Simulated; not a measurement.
# CuTe: short molecular dynamics of a 16-atom cell

How do the atoms of CuTe (Pmmn) move when started on their sites? Runs: PBEsol, 30 steps of 2 fs under a Langevin thermostat and barostat at 300 K; PBE, 40 steps of 2 fs under a Langevin thermostat and barostat at 1300 K. The cell is a 2×2×1 supercell of the structure relaxed with r2SCAN+rVV10.

Program: an electronic-structure code. Level of theory: DFT, plane waves, PAW, no spin polarisation. These are calculated values, not measurements.

## (1) The structure to begin with

The cell holds 16 atoms (Cu8Te8): a = 6.297 Å, b = 7.988 Å, c = 7.170 Å, α = 90.00°, β = 90.00°, γ = 90.00°.

Structure file:

```xyz
16
Lattice="6.2969 0.0000 0.0000 0.0000 7.9881 0.0000 0.0000 0.0000 7.1698" Properties=species:S:1:pos:R:3 pbc="T T T"
Cu    0.0000    1.9970    3.2980
Cu    1.5742    0.0000    3.8718
Te    0.0000    0.0000    1.6459
Te    1.5742    1.9970    5.5239
Cu    0.0000    5.9911    3.2980
Cu    1.5742    3.9940    3.8718
Te    0.0000    3.9940    1.6459
Te    1.5742    5.9911    5.5239
Cu    3.1484    1.9970    3.2980
Cu    4.7226    0.0000    3.8718
Te    3.1484    0.0000    1.6459
Te    4.7226    1.9970    5.5239
Cu    3.1484    5.9911    3.2980
Cu    4.7226    3.9940    3.8718
Te    3.1484    3.9940    1.6459
Te    4.7226    5.9911    5.5239
```

## (2) Run 1: PBEsol

input.yaml

```yaml
crystal:
  lattice:
    - [6.2968501187, 0.0, 0.0]
    - [0.0, 7.9880778266, 0.0]
    - [0.0, 0.0, 7.1697918277]
  atoms:
    - { symbol: Cu, position: [0.0, 0.25, 0.4599832837] }
    - { symbol: Cu, position: [0.25, 0.0, 0.5400167163] }
    - { symbol: Te, position: [0.0, 0.0, 0.2295536635] }
    - { symbol: Te, position: [0.25, 0.25, 0.7704463365] }
    - { symbol: Cu, position: [0.0, 0.75, 0.4599832837] }
    - { symbol: Cu, position: [0.25, 0.5, 0.5400167163] }
    - { symbol: Te, position: [0.0, 0.5, 0.2295536635] }
    - { symbol: Te, position: [0.25, 0.75, 0.7704463365] }
    - { symbol: Cu, position: [0.5, 0.25, 0.4599832837] }
    - { symbol: Cu, position: [0.75, 0.0, 0.5400167163] }
    - { symbol: Te, position: [0.5, 0.0, 0.2295536635] }
    - { symbol: Te, position: [0.75, 0.25, 0.7704463365] }
    - { symbol: Cu, position: [0.5, 0.75, 0.4599832837] }
    - { symbol: Cu, position: [0.75, 0.5, 0.5400167163] }
    - { symbol: Te, position: [0.5, 0.5, 0.2295536635] }
    - { symbol: Te, position: [0.75, 0.75, 0.7704463365] }
kpoints:
  mp_grid: { grid: [2, 2, 2] }
hamiltonian:
  xc: pbesol
scf:
  occupations: { method: fermi_dirac, width: 0.026 }
md:
  ensemble: npt_langevin
  temperature: 300
  timestep: 2.0
  n_steps: 30
  initial_velocities: maxwell_boltzmann
  seed: 744
```

Run with:

```console
$ dft run input.yaml --threads 4 --pin off --max-ram 3686MiB --backend cpu --events-out ev --progress --plain --runs-dir out
```

Log, shortened:

```text
Warning: md: disabling space-group detection — thermal motion breaks the input geometry's symmetry, so no spatial operation reduces the k-mesh or symmetrises the density; time reversal is kept, so that k and −k are solved as one point where they differ and the mesh holds both, and exact [...]
Warning: RAYON_NUM_THREADS=4 ignored (pool sized by the plan → 4); use --threads N
[...]
Pseudopotentials: kind: paw
Pseudopotential: Cu, paw, valence charge 19, recommended cutoff 420 eV (normal), Cu.paw
Pseudopotential: Te, paw, valence charge 16, recommended cutoff 420 eV (normal), Te.paw
Functional definition: PBEsol
[...]
Crystal: 16 atoms, lattice volume = 360.639 Å³
Basis set: ecut = 420 eV (smoothed over ±3.0 %; plane waves to 437.0 eV, density to 1747.9 eV), 7491 PW (Γ), exchange–correlation on 90×120×100 points (8 copies of the dense FFT grid, shifted against one another)
Bands: 168, of which v1, the nominal top of the filled ones, is band 140 counted from 1 (139 counted from 0)
Symmetry: 1 space group operations
k-points: 8
[...]
SCF iter   1: F=—  HF=-107923.549993 eV  |F-HF|=—  |Δ(HF+E_count)|=         —  Δρ=1.88e-2  dr2=1.03e0  ethr=1.77e-3  ⟨swp⟩=5.9  Hψ=4995  notcnv=0  defer=39
[...]
md step     0: t =     0.00 fs  T =   281.2 K  F+E_penalty+E_count = -107923.32254492 eV  E_kin = 0.581670 eV  conserved = -107922.89308830 eV  P_inst = -0.4957 GPa  V = 360.6386 Å³  selection 1  (9 SCF iters)
[...]
md step     1: t =     2.00 fs  T =   275.7 K  F+E_penalty+E_count = -107923.31565554 eV  E_kin = 0.570140 eV  conserved = -107922.89306645 eV  P_inst = -0.5414 GPa  V = 360.5611 Å³  selection 1  (7 SCF iters)
[...]
SCF iter   7: F=-107923.307206 eV  HF=-107923.307206 eV  |F-HF|=9.81e-9  |Δ(HF+E_count)|=   1.95e-8  Δρ=1.76e-6  dr2=1.25e-8  ethr=5.71e-12  ⟨swp⟩=4.0  Hψ=5543  notcnv=0
[...]
```

## (3) More of the same log: npt_langevin at 300 K

The log, continued, shortened:

```text
md step     2: t =     4.00 fs  T =   264.6 K  F+E_penalty+E_count = -107923.30720617 eV  E_kin = 0.547310 eV  conserved = -107922.89305942 eV  P_inst = -0.5543 GPa  V = 360.3743 Å³  selection 1  (7 SCF iters)
[...]
md step     9: t =    18.00 fs  T =   206.8 K  F+E_penalty+E_count = -107923.20044707 eV  E_kin = 0.427765 eV  conserved = -107922.89292091 eV  P_inst = -0.1760 GPa  V = 357.7513 Å³  selection 1  (6 SCF iters)
[...]
  final state: T = 232.0 K   F+E_penalty+E_count = -107923.02476246 eV   E_kin = 0.479814 eV
  conserved energy: peak-to-peak 2.755e-4 eV (1.722e-5 eV/atom) over 60.0 fs
  cell: V = 361.1347 Å³ at the end; means of 31 rows, the approach among them: V = 359.5052 Å³, P_inst = -0.4563 GPa
  mean static stress (GPa): xx 4.9854  yy -2.8723  zz -3.8424  yz -0.3091  xz -0.0312  xy -0.0382
  the result is of one more SCF, on plane waves selected at the last cell: its energy does not rank with the rows'
```

It took 6.8 min on 4 threads of an Arm CPU, shared host; peak memory 1.9 GiB.

## (4) What the atoms did

The trajectory, every 2 steps (energies from step 0); msd is the mean square displacement from the start, the centre of mass held:

```csv
time (fs),T (K),potential energy change (meV/atom),conserved energy change (meV/atom),volume (Å³/atom),pressure (GPa),msd Cu (Å²),msd Te (Å²)
0.0,281,0.0,0.00,22.54,-0.5,0.000,0.000
4.0,265,1.0,0.00,22.52,-0.6,0.000,0.000
8.0,262,2.3,0.00,22.49,-0.5,0.001,0.000
12.0,230,4.2,0.00,22.44,-0.4,0.001,0.001
16.0,211,6.4,0.01,22.39,-0.2,0.002,0.001
20.0,205,8.8,0.01,22.34,-0.1,0.003,0.002
24.0,187,10.9,0.01,22.34,-0.1,0.005,0.002
28.0,154,13.0,0.01,22.37,-0.2,0.006,0.003
32.0,140,14.9,0.02,22.42,-0.3,0.007,0.003
36.0,148,16.2,0.02,22.46,-0.5,0.009,0.004
40.0,148,17.0,0.02,22.49,-0.6,0.010,0.004
44.0,170,17.7,0.01,22.53,-0.7,0.011,0.005
48.0,150,17.9,0.01,22.54,-0.7,0.013,0.006
52.0,190,18.0,0.01,22.55,-0.7,0.014,0.006
56.0,189,18.3,0.01,22.56,-0.7,0.016,0.007
60.0,232,18.6,0.01,22.57,-0.6,0.018,0.007
```

time (fs), T (K) and a bar:
```
      0.0        281 ##############################
      2.0        276 #############################
      6.0        254 ########################
      8.0        262 ##########################
     10.0        246 ######################
     14.0        207 ##############
     16.0        211 ###############
     18.0        207 ##############
     20.0        205 ##############
     24.0        187 ##########
     26.0        176 ########
     28.0        154 ###
     32.0        140 
     34.0        149 ##
     36.0        148 ##
     40.0        148 ##
     42.0        155 ###
     44.0        170 ######
     46.0        158 ####
     50.0        181 #########
     52.0        190 ##########
     54.0        194 ###########
     58.0        202 #############
     60.0        232 ####################
```

Pair distribution over the second half of the run:

```csv
r (Å),g Cu–Cu,g Cu–Te,g Te–Te
0.68,0.00,0.00,0.00
0.84,0.00,0.00,0.00
1.00,0.00,0.00,0.00
1.16,0.00,0.00,0.00
1.32,0.00,0.00,0.00
1.48,0.00,0.00,0.00
1.64,0.00,0.00,0.00
1.80,0.00,0.00,0.00
1.96,0.00,0.00,0.00
2.12,0.00,0.00,0.00
2.28,0.00,0.00,0.00
2.44,2.14,1.05,0.00
2.60,10.24,6.22,0.00
2.76,2.76,4.43,0.00
2.92,1.38,0.88,0.00
3.08,1.80,0.00,3.86
```

First peaks of g(r) (not always the tallest), and, where a minimum follows, the mean number of second-named atoms round a first-named one up to the next minimum:

```csv
pair,peak (Å),height,minimum (Å),neighbours
Cu–Cu,2.60,10.2,-,-
Cu–Te,2.60,6.2,-,-
```

## (5) Positions and forces

Positions (Å) and forces (eV/Å):

```xyz
16
Lattice="6.290 0.000 0.000 0.000 7.979 0.000 0.000 0.000 7.162" Properties=species:S:1:pos:R:3:forces:R:3 pbc="T T T" time_fs=10.0 T=246 dE=0.0512
Cu    0.004    1.995    3.301    0.038    0.077   -0.081
Cu    1.567    0.022    3.880   -0.036   -0.124   -0.100
Te   -0.007    0.011    1.639    0.069   -0.112    0.410
Te    1.555    1.987    5.524    0.208    0.117   -0.347
Cu    0.001    5.964    3.308   -0.004    0.086   -0.024
Cu    1.594    3.989    3.868    0.003   -0.031   -0.040
Te   -0.009    3.988    1.633    0.018    0.000    0.470
Te    1.566    5.991    5.521   -0.018   -0.024   -0.349
Cu    3.145    1.981    3.274   -0.011    0.056    0.154
Cu    4.760    0.001    3.868   -0.069   -0.047   -0.004
Te    3.152    0.004    1.643   -0.052   -0.056    0.317
Te    4.736    2.012    5.504   -0.212   -0.188   -0.152
Cu    3.109    6.013    3.297    0.094   -0.210   -0.004
Cu    4.717    3.967    3.897   -0.065    0.308   -0.199
Te    3.146    3.960    1.628   -0.005    0.217    0.515
Te    4.703    6.001    5.544    0.041   -0.071   -0.566
16
Lattice="6.278 0.000 0.000 0.000 7.965 0.000 0.000 0.000 7.149" Properties=species:S:1:pos:R:3:forces:R:3 pbc="T T T" time_fs=20.0 T=205 dE=0.1405
Cu    0.018    1.994    3.302    0.052    0.177   -0.210
Cu    1.555    0.042    3.883   -0.050   -0.269   -0.176
Te   -0.013    0.021    1.629    0.094   -0.198    0.419
Te    1.544    1.976    5.521    0.315    0.230   -0.255
Cu    0.003    5.935    3.324   -0.001    0.150   -0.122
Cu    1.610    3.983    3.866    0.002   -0.055   -0.058
Te   -0.018    3.986    1.615    0.042   -0.026    0.581
Te    1.553    5.988    5.518    0.016   -0.043   -0.295
Cu    3.137    1.967    3.255   -0.014    0.062    0.248
Cu    4.792   -0.003    3.863   -0.137   -0.077   -0.009
Te    3.147    0.004    1.634   -0.052   -0.093    0.284
Te    4.743    2.018    5.473   -0.332   -0.385    0.148
Cu    3.077    6.025    3.299    0.145   -0.333   -0.037
Cu    4.700    3.950    3.924   -0.093    0.517   -0.423
Te    3.145    3.924    1.618   -0.023    0.406    0.523
Te    4.686    5.994    5.554    0.035   -0.061   -0.619
16
Lattice="6.283 0.000 0.000 0.000 7.971 0.000 0.000 0.000 7.155" Properties=species:S:1:pos:R:3:forces:R:3 pbc="T T T" time_fs=30.0 T=144 dE=0.2241
Cu    0.021    2.011    3.309    0.085    0.168   -0.279
Cu    1.545    0.045    3.899   -0.067   -0.238   -0.247
Te   -0.017    0.027    1.625    0.086   -0.208    0.499
Te    1.540    1.981    5.530    0.299    0.259   -0.279
Cu    0.015    5.926    3.350   -0.023    0.164   -0.257
Cu    1.629    3.997    3.871    0.000   -0.151   -0.084
Te   -0.033    3.994    1.604    0.068   -0.033    0.721
Te    1.538    5.998    5.524    0.132   -0.060   -0.207
Cu    3.139    1.957    3.253   -0.037    0.069    0.336
Cu    4.824   -0.016    3.866   -0.168   -0.043   -0.026
Te    3.153    0.005    1.635   -0.037   -0.130    0.289
Te    4.751    2.023    5.456   -0.321   -0.552    0.339
Cu    3.051    6.041    3.305    0.187   -0.364   -0.053
Cu    4.683    3.962    3.967   -0.105    0.603   -0.630
Te    3.155    3.900    1.623   -0.045    0.528    0.501
Te    4.692    6.000    5.569   -0.053   -0.012   -0.624
16
Lattice="6.292 0.000 0.000 0.000 7.982 0.000 0.000 0.000 7.165" Properties=species:S:1:pos:R:3:forces:R:3 pbc="T T T" time_fs=40.0 T=148 dE=0.2725
Cu    0.029    2.025    3.306    0.098    0.162   -0.257
Cu    1.527    0.045    3.911   -0.050   -0.195   -0.289
Te   -0.019    0.023    1.622    0.038   -0.186    0.565
Te    1.541    1.988    5.546    0.237    0.249   -0.339
Cu    0.033    5.920    3.372   -0.061    0.171   -0.352
Cu    1.646    4.012    3.884   -0.022   -0.258   -0.096
Te   -0.043    4.005    1.597    0.077   -0.051    0.816
Te    1.522    6.011    5.535    0.246   -0.068   -0.131
Cu    3.135    1.960    3.268   -0.053   -0.028    0.353
Cu    4.861   -0.032    3.876   -0.194   -0.020   -0.068
Te    3.160    0.006    1.638    0.004   -0.138    0.400
Te    4.759    2.014    5.452   -0.248   -0.503    0.319
Cu    3.032    6.045    3.317    0.222   -0.271   -0.092
Cu    4.666    3.981    3.989   -0.094    0.508   -0.637
Te    3.175    3.884    1.633   -0.069    0.601    0.457
Te    4.701    6.004    5.588   -0.131    0.028   -0.647
16
Lattice="6.297 0.000 0.000 0.000 7.989 0.000 0.000 0.000 7.170" Properties=species:S:1:pos:R:3:forces:R:3 pbc="T T T" time_fs=50.0 T=181 dE=0.2864
Cu    0.033    2.031    3.286    0.110    0.206   -0.177
Cu    1.501    0.036    3.913   -0.004   -0.100   -0.282
Te   -0.020    0.019    1.624   -0.006   -0.199    0.538
Te    1.542    1.995    5.553    0.193    0.187   -0.382
Cu    0.050    5.913    3.390   -0.079    0.158   -0.445
Cu    1.669    4.016    3.894   -0.071   -0.280   -0.081
Te   -0.052    4.017    1.589    0.105   -0.072    0.874
Te    1.506    6.022    5.546    0.349   -0.106   -0.088
Cu    3.131    1.969    3.291   -0.064   -0.182    0.335
Cu    4.893   -0.038    3.889   -0.218   -0.025   -0.138
Te    3.164    0.000    1.646    0.042   -0.078    0.473
Te    4.775    2.003    5.447   -0.208   -0.332    0.255
Cu    3.019    6.044    3.326    0.236   -0.186   -0.106
Cu    4.646    4.009    3.994   -0.075    0.273   -0.577
Te    3.192    3.870    1.648   -0.110    0.659    0.348
Te    4.708    6.006    5.588   -0.201    0.076   -0.548
16
Lattice="6.300 0.000 0.000 0.000 7.992 0.000 0.000 0.000 7.173" Properties=species:S:1:pos:R:3:forces:R:3 pbc="T T T" time_fs=60.0 T=232 dE=0.2978
Cu    0.038    2.042    3.260    0.110    0.213   -0.065
Cu    1.480    0.041    3.918    0.043   -0.098   -0.241
Te   -0.019    0.011    1.629   -0.015   -0.198    0.494
Te    1.543    2.010    5.565    0.180    0.102   -0.434
Cu    0.074    5.907    3.415   -0.092    0.141   -0.580
Cu    1.698    4.014    3.904   -0.124   -0.277   -0.055
Te   -0.058    4.025    1.583    0.129   -0.040    0.915
Te    1.493    6.025    5.559    0.463   -0.094   -0.080
Cu    3.132    1.964    3.306   -0.054   -0.240    0.359
Cu    4.924   -0.033    3.897   -0.236   -0.051   -0.188
Te    3.166   -0.011    1.660    0.059   -0.017    0.451
Te    4.788    1.991    5.448   -0.201   -0.059    0.115
Cu    3.016    6.037    3.323    0.187   -0.098   -0.055
Cu    4.630    4.052    3.982   -0.048   -0.125   -0.459
Te    3.205    3.857    1.666   -0.144    0.699    0.197
Te    4.713    6.009    5.575   -0.258    0.142   -0.373
```

(Part 1 of 3 ends here.)
